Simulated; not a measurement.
# Na (P6_3/mmc): a series of runs

One crystal, Na, is run at these levels: r2SCAN; tasks: relaxation of cell and atoms.

Program: an electronic-structure code. These are calculated values, not measurements. Logs are shortened: lines on timing, memory, paths and dates and some standing lists are left out, and cuts for length are marked.

### 1 Starting point

The structure is hexagonal, space group P6_3/mmc (No. 194). The conventional cell has a = 3.767 Å, b = 3.767 Å, c = 6.154 Å, α = 90.00°, β = 90.00°, γ = 120.00°. Around Na (site symmetry -6m2) lie 12 Na at 3.77 Å.

This isn't the form of Na at room conditions, which is bcc.

### 2 Relaxation of cell and atoms, r2SCAN, target pressure 5 GPa, at which the enthalpy is minimised

input.yaml

```yaml
crystal:
  lattice:
    - [3.767, 0.0, 0.0]
    - [-1.8835, 3.2623176961, 0.0]
    - [0.0, 0.0, 6.154]
  atoms:
    - { symbol: Na, position: [0.6666666667, 0.3333333333, 0.75] }
    - { symbol: Na, position: [0.3333333333, 0.6666666667, 0.25] }
hamiltonian:
  xc: r2scan
  pseudopotentials: { kind: paw }
kpoints:
  mp_grid: { grid: [8, 8, 5] }
scf:
  occupations: { method: fermi_dirac, width: 0.05 }
output:
  forces: true
  stress: true
  eigenvalues: true
relax:
  f_tol: 0.01
  max_steps: 40
  cell: { stress_tol: 0.05, p_target: 5.0 }
```

Potentials or basis: built-in PAW.

Launch:

```
$ dft run input.yaml --threads 2 --pin off --max-ram 5632MiB --backend cpu --events-out ev --progress --plain --runs-dir out
```

Standard output:

```text
Warning: RAYON_NUM_THREADS=2 ignored (pool sized by the plan → 2); use --threads N
Engine: dft, aarch64-unknown-linux-gnu
Pseudopotentials: kind: paw
Pseudopotential: Na, paw, valence charge 9, recommended cutoff 500 eV (meta_gga), Na.paw
Functional definition: r2SCAN
  parameter k0 = 0.174
  parameter k1 = 0.065
  parameter a1 = 4.9479
  exchange = r2scan_x(k0 = k0, k1 = k1, a1 = a1)
  correlation = r2scan_c
Crystal: 2 atoms, lattice volume = 75.627 Å³
Basis set: ecut = 500 eV, 1919 PW (Γ), exchange–correlation on 120×120×180 points (64 copies of the dense FFT grid, shifted against one another)
Bands: 13, of which v1, the nominal top of the filled ones, is band 9 counted from 1 (8 counted from 0)
Symmetry: 24 space group operations
Space group: P63/mmc (ITA 194), of the structure as read, at distance tolerance 4.2e-5 Å
k-points: 30 of 320
Non-local potential: Na, projectors of the file, l = 0: 3, l = 1: 2, l = 2: 1
PAW form: soft (Blöchl's): semilocal exchange-correlation on the pseudo side does not see the compensation charge
PAW frozen core: Na, regenerated for the run's functional (the file was generated under x = pbe(κ = 0.804, μ = 0.2195149727645171), c = pbe(β = 0.06672455060314922))
PAW one-centre angular grid: Na, 302 points (default); XC on 339 of its mesh's 2595 points in the sphere
Initial density: superposition of atomic densities (neutral atoms: chi_scale 0, normalization atom), corrected by the library's trained network
Initial wavefunctions: pseudopotential atomic-orbital guess
Functional: x = r2scan, c = r2scan; τ floored in thin density (d = 2e-4 eV/Å³)
SCF iter   1: F=—  HF=-2977.237693 eV  |F-HF|=—  |Δ(HF+E_count)|=         —  Δρ=7.15e-3  dr2=1.72e-2  dr2_τ=2.36e-4  ethr=1.77e-3  ⟨swp⟩=4.4  Hψ=1952  notcnv=0
preconditioner: auto → none  [insulator: Δε(μ)=0.182 eV  Ē_g=5.178 eV  σ=0.050 eV  W_gap=0.56  n_scr=10 (ndim 8)  ℏωp=6.0 eV  f_vac=0.000  D(μ)=0.68/eV (n_scr^D=2)  ε∞_Penn≈2.4]
SCF iter   2: F=—  HF=-2977.227707 eV  |F-HF|=—  |Δ(HF+E_count)|=   9.99e-3  Δρ=1.48e-3  dr2=8.54e-4  dr2_τ=4.42e-4  ethr=9.57e-5  ⟨swp⟩=2.0  Hψ=1019  notcnv=0  defer=1
SCF iter   3: F=—  HF=-2977.228358 eV  |F-HF|=—  |Δ(HF+E_count)|=   6.51e-4  Δρ=4.18e-4  dr2=6.50e-5  dr2_τ=1.62e-5  ethr=4.74e-6  ⟨swp⟩=2.0  Hψ=659  notcnv=0  defer=1
SCF iter   4: F=—  HF=-2977.228468 eV  |F-HF|=—  |Δ(HF+E_count)|=   1.10e-4  Δρ=9.48e-6  dr2=1.03e-7  dr2_τ=7.32e-9  ethr=3.61e-7  ⟨swp⟩=2.2  Hψ=663  notcnv=0  defer=1
iter 5 did not close the SCF: its close was put off for the readings that it lacked (scf_convergence_deferred on its scf_iter line)
SCF iter   5: F=-2977.228468 eV  HF=-2977.228468 eV  |F-HF|=3.61e-9  |Δ(HF+E_count)|=   1.38e-7  Δρ=2.36e-6  dr2=1.37e-9  dr2_τ=8.02e-10  ethr=5.73e-10  ⟨swp⟩=2.0  Hψ=605  notcnv=0  defer=1
SCF iter   6: F=-2977.228468 eV  HF=-2977.228468 eV  |F-HF|=1.46e-11  |Δ(HF+E_count)|=   4.00e-9  Δρ=1.73e-7  dr2=1.73e-11  dr2_τ=3.06e-12  ethr=7.64e-12  ⟨swp⟩=1.3  Hψ=1242  notcnv=0
SCF 1 converged in 6 iterations: F = -2977.228468 eV  dr2 = 1.73e-11
[... 55 lines left out ...]
SCF iter   3: F=—  HF=-2976.967224 eV  |F-HF|=—  |Δ(HF+E_count)|=   2.43e-7  Δρ=7.55e-6  dr2=3.18e-9  dr2_τ=1.23e-8  ethr=2.20e-10  ⟨swp⟩=2.0  Hψ=661  notcnv=0
SCF iter   4: F=-2976.967224 eV  HF=-2976.967224 eV  |F-HF|=4.50e-11  |Δ(HF+E_count)|=   3.32e-8  Δρ=3.82e-7  dr2=1.52e-11  dr2_τ=1.73e-11  ethr=1.00e-12  ⟨swp⟩=4.0  Hψ=1955  notcnv=0
SCF 6 converged in 4 iterations: F = -2976.967224 eV  dr2 = 1.52e-11
relax step   6: F+E_penalty+E_count = -2976.96722409 eV  Δ(F+E_penalty+E_count) = +7.311e-4 eV  max|allowed force component| = 6.939e-18 eV/Å  Δτ_max = 0.0000 Å  P = +4.979 GPa  Ω = 53.415 Å³  stress off target by 4.72e-2 GPa  SCF on the basis re-selected at this cell (its energy is not comparable with the rows above)  (4 SCF iters)
basis re-selected at this cell: Δ(F+E_penalty+E_count) = +7.311e-4 eV, ΔP = -0.000 GPa vs the last step (what re-selecting the basis moved, of the pressure what is left beyond the Pulay correction that the steps carried, after the strain that the cell walked since its last selection, with what the two solves' SCF thresholds leave and, on support functions, any second-order correction that the steps lacked; it is no measure of the basis error at this ecutwfc). The dense FFT grid was sized anew with the basis: this SCF ran on 25×25×40 points, the steps before it on 30×30×45, so part of this shift can come from that change (see relax.cell in the input reference). This SCF's stress stands 4.72e-2 GPa from its target on what of the cell is left free (relax.cell.stress_tol is 5.00e-2 GPa) and its largest allowed force component is 6.94e-18 eV/Å (relax.f_tol is 1.00e-2 eV/Å): within both
SCF converged after 4 iterations
Free energy (F): -2976.967224 eV
Harris-Foulkes:  -2976.967224 eV  (|F-HF|=4.50e-11)
Internal energy: -2976.962594 eV  (E = F + TS)
E sigma→0 (E₀):  -2976.964909 eV
Entropy (-TS):   -0.004630 eV (-2.315 meV/atom)
Fermi energy:    3.411350 eV
--- Per-component energies (eV) ---
  E_band       = -472.202930
  E_kinetic    = 242.087768
  E_local      = -2691.223709  (includes V_loc(G=0)·N_el)
  E_nonlocal   = 232.428918
  E_hartree    = 974.715698
  E_xc         = -72.580484
  E_vxc        = -108.847442  (∫ρ·V_xc dr)
  E_paw        = -535.402368  (= ΣΔE_a)
  E_vpaw       = -105.565109  (= ΣTr[D̂ρ^β])
  E_aug_tail   = -0.000001  (compensation charges beyond the density's cutoff)
  E_vtau       = 9.485102  (kinetic-family band-sum trace: ∫τ·v_τ [+ j·A + Jᵃ·Aᵃ] dr)
  E_ewald      = -1126.935883
  E_core_change = -0.052535  (= ΣΔE_core)
  E_smearing   = -0.004630  (= −TS)
  E_closure    = -0.000000  (closes the sum)
  Σ components = -2976.967224   (vs F -2976.967224, Δ=0.00e0)
--- Forces (eV/Å), atoms counted from 1 ---
  atom   1  Na     0.00000000     0.00000000     0.00000000
  atom   2  Na    -0.00000000    -0.00000000    -0.00000000
  max |Σ_I F_I| component: 0.00e0 eV/Å
--- Stress (GPa, compression-positive) ---
        4.992039      -0.000000       0.000000
       -0.000000       4.992039       0.000000
        0.000000       0.000000       4.952754
  P = ⅓ Tr σ = 4.9789 GPa (49.789 kbar)
--- Band table (eV; the first three rows and the last of 30) ---
  k-point 0: bands = ["-51.9260", "-51.9170", "-22.4088", "-22.3099", "-22.3099", "-22.2953", "-22.2949", "-22.2949", "-0.8459", "4.0779", "5.0713", "16.0567", "16.0567"]
  k-point 1: bands = ["-51.9251", "-51.9179", "-22.3981", "-22.3085", "-22.3085", "-22.3064", "-22.2964", "-22.2964", "-0.6190", "2.6302", "6.8740", "15.3620", "16.1903"]
  k-point 2: bands = ["-51.9229", "-51.9201", "-22.3701", "-22.3351", "-22.3047", "-22.3047", "-22.3001", "-22.3001", "0.0538", "1.1503", "9.4237", "12.3083", "16.5406"]
  k-point 29: bands = ["-51.9159", "-51.9155", "-22.3864", "-22.3828", "-22.3562", "-22.3465", "-22.3172", "-22.3136", "5.1082", "5.4585", "6.3788", "6.4557", "8.4114"]
--- Relaxed structure (5 steps of the walk, 5 accepted, 1 SCFs on fresh bases) ---
  F+E_penalty+E_count = -2976.96722409 eV   max|allowed force component| = 6.939e-18 eV/Å   (the final SCF, on the basis selected at the relaxed cell)
  cell:  # Å, volume = 53.4151 Å³
    - [3.3713656510745595, 2.2874330291920355e-34, -2.2874330291920355e-34]
    - [-1.6856828255372798, 2.9196882992768325, -1.347578198132052e-17]
    - [-3.736889530542292e-34, -2.5420566002123638e-17, 5.426523683579478]
  atoms:
    - { symbol: Na, position: [0.6666666666666666, 0.3333333333333333, 0.7500000000000001] }
    - { symbol: Na, position: [0.3333333333333333, 0.6666666666666666, 0.24999999999999997] }
```

Wall time 14 s (2 threads of Arm Neoverse V1, shared host); peak memory 0.48 GiB.

Results:

| Item | Value |
| --- | --- |
| Free energy | -2976.9672 eV |
| Relaxed volume | 26.71 Å³/atom |
| Relaxed cell | a = 3.371 Å, b = 3.371 Å, c = 5.427 Å, α = 90.00°, β = 90.00°, γ = 120.00° |
| Space group after relaxing (to 0.05 Å) | P6_3/mmc (No. 194) |
| Energy change on relaxing (the enthalpy is what falls) | +130.6 meV/atom |
| Ionic steps | 6 |
| Pressure after relaxing | 5.0 GPa |
| Band gap on the k mesh | none (metal or under the smearing width) |

The path:
```csv
step,energy change (eV),largest force (eV/Å),volume (Å³)
1,0.0000,0.0000,75.63
2,0.0351,0.0000,65.97
3,0.1665,0.0000,56.96
4,0.2879,0.0000,52.57
5,0.2605,0.0000,53.42
6,0.2612,0.0000,53.42
```

Final structure:
```
Na
1.0
     3.37137    0.00000    0.00000
    -1.68568    2.91969    0.00000
     0.00000    0.00000    5.42652
Na
2
Cartesian
  1.6857 0.9732 4.0699
  0.0000 1.9465 1.3566
```

Caveat: the volume moved by over 15 %; the plane-wave basis is chosen anew once the cell has moved, so the energies of steps on either side of that aren't comparable; the PAW data sets come from PBE, with cores solved anew for the run's functional, which leaves a small shift of forces and pressure.

### 3 Relaxation of cell and atoms, r2SCAN, target pressure 10 GPa, at which the enthalpy is minimised

input.yaml: that of step 2 with these lines changed.

```diff
@@ -19,2 +19,6 @@
   eigenvalues: true
+  write_density: true
+  write_potential: true
+  elf: true
+  volumetric_format: npy
 relax:
@@ -22,2 +26,2 @@
   max_steps: 40
-  cell: { stress_tol: 0.05, p_target: 5.0 }
+  cell: { stress_tol: 0.05, p_target: 10.0 }
```

Potentials or basis: built-in PAW.

Launch:

```
$ dft run input.yaml --threads 2 --pin off --max-ram 5632MiB --backend cpu --events-out ev --progress --plain --runs-dir out
```

Wall time 19 s (2 threads of Arm Neoverse V1, shared host); peak memory 0.49 GiB.

Results (log left out):

* Free energy: -2976.5997 eV
* Relaxed volume: 22.63 Å³/atom
* Relaxed cell: a = 3.191 Å, b = 3.191 Å, c = 5.132 Å, α = 90.00°, β = 90.00°, γ = 120.00°
* Space group after relaxing (to 0.05 Å): P6_3/mmc (No. 194)
* Energy change on relaxing (the enthalpy is what falls): +314.4 meV/atom
* Ionic steps: 8
* Pressure after relaxing: 10.0 GPa
* Band gap on the k mesh: none (metal or under the smearing width)

The path:
```
step  energy change (eV)  largest force (eV/Å)  volume (Å³)
   1              0.0000                0.0000        75.63
   2              0.0411                0.0000        65.29
   3              0.1883                0.0000        56.05
   4              0.4808                0.0000        47.88
   5              0.6619                0.0000        44.72
   6              0.6260                0.0000        45.28
   7              0.6274                0.0000        45.26
   8              0.6287                0.0000        45.26
```

Final structure:
```
Na
1.0
     3.19101    0.00000    0.00000
    -1.59551    2.76350    0.00000
     0.00000    0.00000    5.13227
Na
2
Direct
  0.66667 0.33333 0.75000
  0.33333 0.66667 0.25000
```

Levels at points of the mesh, in eV from the Fermi level:
```
            k point  band 5  band 6  band 7  band 8  band 9  band 10  band 11  band 12  band 13
 (0.00, 0.00, 0.00)  -25.75  -25.72  -25.72  -25.72   -4.72     0.72     1.85    13.72    13.72
(0.00, -0.50, 0.00)  -25.82  -25.79  -25.77  -25.74    0.15     0.71     4.89     5.64     6.40
```

Caveat: the volume moved by over 15 %; the plane-wave basis is chosen anew once the cell has moved, so the energies of steps on either side of that aren't comparable; the PAW data sets come from PBE, with cores solved anew for the run's functional, which leaves a small shift of forces and pressure.
